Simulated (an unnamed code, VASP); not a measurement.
# Zn32HSe31N (N-H pair in ZnSe) in two plane-wave programs, part 2 of 2

One calculation is typed for both programs; each brings its own data sets. How far apart do they land? Of the first pair: The structure shown is the start of the unnamed-code relaxation below; VASP solves that cell, so the two are compared at the walk's first step.

VASP 6.6.1 and the unnamed code.

So far. Step 3 (VASP: single point, PBE, start cell, pair 1): The run ends at a pressure of -0.04 GPa, with forces up to 1.9 eV/Å.

**4. Comparison**

Known differences besides the potentials themselves: the data sets hold 886 valence electrons in the unnamed code (on its default PAW (the set named soft_2) files) and 576 in VASP; the cutoff is 420 eV in the unnamed code and 520 eV in VASP (PREC = Accurate, projectors in real space). Total energies have different zeros and are not compared.

Forces on 7 of the 65 atoms, those with the largest forces and the largest differences (eV/Å; atoms numbered as in POSCAR):

```tsv
atom	unnamed code x, y, z	VASP x, y, z
Zn15	1.110, -1.083, 1.028	1.116, -1.092, 1.034
Zn22	-1.020, -0.958, -1.185	-1.026, -0.964, -1.190
Zn29	-0.880, 1.284, 0.984	-0.886, 1.291, 0.991
Se34	-0.240, -0.122, -0.337	-0.247, -0.122, -0.351
Se37	-0.272, 0.403, 0.232	-0.277, 0.413, 0.239
N64	1.082, 0.999, -1.071	1.090, 1.007, -1.080
H65	-0.354, -0.341, 0.345	-0.367, -0.354, 0.359
```

The forces differ by 4.2 meV/Å r.m.s., which is 1.4 % of the r.m.s. force of 0.292 eV/Å (both taken over all components).

**5. The unnamed code: relaxation, PBE**

This run makes the geometry at which the two programs are then compared.

The structure compared here is the end of the unnamed-code relaxation.

This is the run of step 2 again, met here at its other cell.

**6. VASP: single point, PBE, relaxed atoms in a fixed cell, pair 2**

The same cell, functional, mesh and smearing now go to VASP, with its own data sets.

File INCAR:

```
SYSTEM = Zn32HSe31N
PREC = Accurate
ENCUT = 520
EDIFF = 1E-06
NELM = 120
ISMEAR = -1
SIGMA = 0.01
LREAL = Auto
ALGO = Normal
GGA = PE
NBANDS = 336
LORBIT = 11
LWAVE = .FALSE.
LCHARG = .FALSE.
ISIF = 2
ISYM = 0
LASPH = .TRUE.
GGA_COMPAT = .FALSE.
EFERMI = MIDGAP
NCORE = 2
```

File POSCAR:

```
Zn32HSe31N
1.0
   11.4636584800      0.0000000000      0.0000000000
    0.0000000000      0.0000000000    -11.4636584800
    0.0000000000     11.4636584800      0.0000000000
Zn Se N H
32 31 1 1
Direct
    0.9997771314      0.9996823930      0.9986982076
    0.9954303883      0.2494916862      0.2453842890
    0.2495790308      0.9953421861      0.2453910226
    0.2494284814      0.2493365748      0.9966065433
    0.9954345186      0.9953436236      0.4995395562
    0.9997903221      0.2552035620      0.7515645541
    0.2552955931      0.9996849711      0.7515653061
    0.2155480404      0.2154706867      0.4655011816
    0.0043976814      0.4985530151      0.9970619926
    0.9997780206      0.7486438092      0.2497348128
    0.2552994099      0.5015279521      0.2497459974
    0.2500493788      0.7482249050      0.9982711652
    0.9997921366      0.5015296613      0.5052525557
    0.0043933881      0.7470219786      0.7485892068
    0.2789658854      0.4864820236      0.7365637537
    0.2494250104      0.7465550626      0.4993873653
    0.4986444193      0.0043092984      0.9970532321
    0.5016157106      0.2552018998      0.2497322179
    0.7487430046      0.9996840705      0.2497336875
    0.7483224548      0.2499524698      0.9982718640
    0.5016047242      0.9996891536      0.5052404561
    0.4866408148      0.2788499723      0.7365783863
    0.7470972023      0.0043125611      0.7486053562
    0.7466563067      0.2493450521      0.4993789477
    0.5022936167      0.5022122811      0.0006999530
    0.4986404178      0.7470239860      0.2543479276
    0.7471028033      0.4985521273      0.2543562326
    0.7505145730      0.7504179704      0.0004687185
    0.4865813334      0.4864843502      0.5289167871
    0.5023004137      0.7506412239      0.7522519956
    0.7507484848      0.5022139225      0.7522497412
    0.7483135249      0.7482235560      0.5000084936
    0.1246887891      0.1245959286      0.1235377722
    0.1211816590      0.3766481745      0.3711350196
    0.3767323755      0.1210935487      0.3711386827
    0.3748506653      0.3747601111      0.1229311035
    0.1211930393      0.1210942805      0.6266871113
    0.1321567817      0.3775530091      0.8684911934
    0.3776514264      0.1320703311      0.8684810984
    0.1260575719      0.6236580266      0.1252812852
    0.1246872195      0.8734882174      0.3746472331
    0.3776514995      0.6184445776      0.3821126982
    0.3765095926      0.8726999227      0.1227301864
    0.1321618415      0.6184414945      0.6276154609
    0.1260539013      0.8752336990      0.8737035478
    0.3767499767      0.6240083721      0.8740541659
    0.3748523081      0.8728790599      0.6248055390
    0.6237543806      0.1259606383      0.1252783552
    0.6185279064      0.3775519971      0.3821139389
    0.8735843202      0.1245985286      0.3746429347
    0.8727780024      0.3764214787      0.1227356398
    0.6185296646      0.1320685805      0.6275987595
    0.6241158046      0.3766725178      0.8740666247
    0.8753298273      0.1259624413      0.8737033307
    0.8729810268      0.3747619617      0.6248053448
    0.6256916774      0.6256043421      0.1271837709
    0.6237501995      0.8752341956      0.3760091495
    0.8753244177      0.6236576416      0.3760144470
    0.8751679056      0.8750718696      0.1251232143
    0.6240945869      0.6240009098      0.6267018247
    0.6256922458      0.8771310826      0.8756489094
    0.8772312019      0.6256063735      0.8756473487
    0.8727698453      0.8727019374      0.6264667239
    0.3928803083      0.3927293504      0.6428457466
    0.3408775056      0.3406985700      0.5908819952
```

File KPOINTS:

```
Points of the shifted mesh
1
Reciprocal
 0.2500000000  0.2500000000  0.2500000000 1
```

PAW data sets: Zn, Se, N and H (PBE family, release 64).

Launch:

```
mpirun -np 8 vasp_std
```

Numbers of over 12 decimals in the logs are rounded to 6 here.

What it wrote:

```text
[... set-up lines as in an earlier step ...]
 entering main loop
       N       E                     dE             d eps       ncg     rms          rms(c)
DAV:   1     0.544788137858E+04    0.54479E+04   -0.24546E+05   672   0.195E+03
DAV:   2     0.858072614201E+03   -0.45898E+04   -0.44581E+04   672   0.486E+02
DAV:   3    -0.116802891939E+03   -0.97488E+03   -0.92392E+03   712   0.192E+02
DAV:   4    -0.209118643487E+03   -0.92316E+02   -0.91102E+02   752   0.566E+01
[...]
DAV:  18    -0.199713554447E+03    0.24186E-04   -0.18070E-04   896   0.277E-02    0.849E-03
DAV:  19    -0.199713557190E+03   -0.27429E-05   -0.25284E-05   744   0.116E-02    0.580E-03
DAV:  20    -0.199713557537E+03   -0.34663E-06   -0.19323E-06   456   0.826E-03
   1 F= -.19971356E+03 E0= -.19971356E+03  d E =0.000000E+00
```

Hardware: 8 MPI ranks of AMD EPYC 7R43 (Zen 3), shared host.

From OUTCAR (step 6):

```text
  Total       -1.7591449     -1.7459833     -1.7466236     -0.6929402      0.6949558      0.6922047
  in kB       -1.8708651     -1.8568676     -1.8575486     -0.7369476      0.7390912      0.7361655
  external PRESSURE =      -1.8617604 kB  Pullay stress =       0.0000000 kB

 POSITION                                       TOTAL-FORCE (eV/Angst)
 -----------------------------------------------------------------------------------
     11.46110     11.44874    -11.46002        -0.000320     -0.000567      0.000272
     11.41127      2.81300     -2.86009         0.001519      0.001841      0.001121
      2.86109      2.81308    -11.41026        -0.001140      0.001879     -0.001483
      2.85936     11.42476     -2.85831         0.000563      0.004111      0.000095
     11.41132      5.72655    -11.41028         0.001458     -0.000539     -0.001349
     11.46125      8.61568     -2.92557         0.001965     -0.000978      0.001035
      2.92662      8.61569    -11.46005        -0.000508     -0.000883     -0.002501
      2.47097      5.33635     -2.47008         0.003652      0.004161     -0.003056
      0.05041     11.42998     -5.71524        -0.001369      0.000250      0.003987
     11.46111      2.86287     -8.58220        -0.000617      0.000461      0.001376
      2.92667      2.86300     -5.74935        -0.001009      0.002322      0.001851
      2.86648     11.44384     -8.57739         0.000926     -0.000364      0.001472
     11.46128      5.79204     -5.74936         0.001900     -0.000316      0.001684
      0.05036      8.58157     -8.56360        -0.001206     -0.002866      0.000911
[...]
-----------------------------------------------------------------------------------
    total drift:                                0.010735     -0.030605     -0.019094

  FREE ENERGIE OF THE ION-ELECTRON SYSTEM (eV)
  ---------------------------------------------------
  free  energy   TOTEN  =      -199.7135575367 eV

  energy  without entropy=     -199.7135575367  energy(sigma->0) =     -199.71355754

[... 1 part as in an earlier step ...]

[... 1 further part left out ...]
```

The run ends at a pressure of -0.19 GPa, with forces up to 0.027 eV/Å.

**7. Differences**

What differs besides the data sets and the points named for the pairs above, as far as they apply: the data sets hold 886 valence electrons in the unnamed code (on its default PAW (the set named soft_2) files) and 576 in VASP. Total energies have different zeros and are not compared.

Both answers:

```tsv
quantity	unnamed code	VASP	difference
gap on the k mesh (eV)	2.179	2.180	-0.002
```

The largest component of a force difference here is 21 meV/Å. A gap on the mesh is an upper bound, since the band edges may lie between its points.

**8. Summary of results**

```
r.m.s. force difference (single point, PBE, start cell, pair 1)                            : 1.4 % of the r.m.s. force
difference in gap on the k mesh (single point, PBE, relaxed atoms in a fixed cell, pair 2) : -0.0015 eV
```

In words: The r.m.s. force difference is 1.4 % of the r.m.s. force (single point, PBE, start cell, pair 1), within the 3 % picked in this series as the mark of a large difference. The data sets hold unlike numbers of valence electrons (886 in the unnamed code and 576 in VASP), so part of the differences may come from the potentials. Such differences can come from data sets, numerical settings and the points named under the comparisons, not from the functional's error against experiment.

[Lines on the potential files, build, host, timing and source positions are cut from VASP's logs without a mark.]

[Logs are printed without paths, hosts, clocks, repeated set-up lines and the standing remarks that a program may print on its own settings, such as how far it seeks lower states.]

[Hosts, paths, dates, database ids (printed as entryN), source tags and the programs' standing remarks are cut or masked in the printed files.]

[VASP runs that did not converge can be left out without a line of their own.]
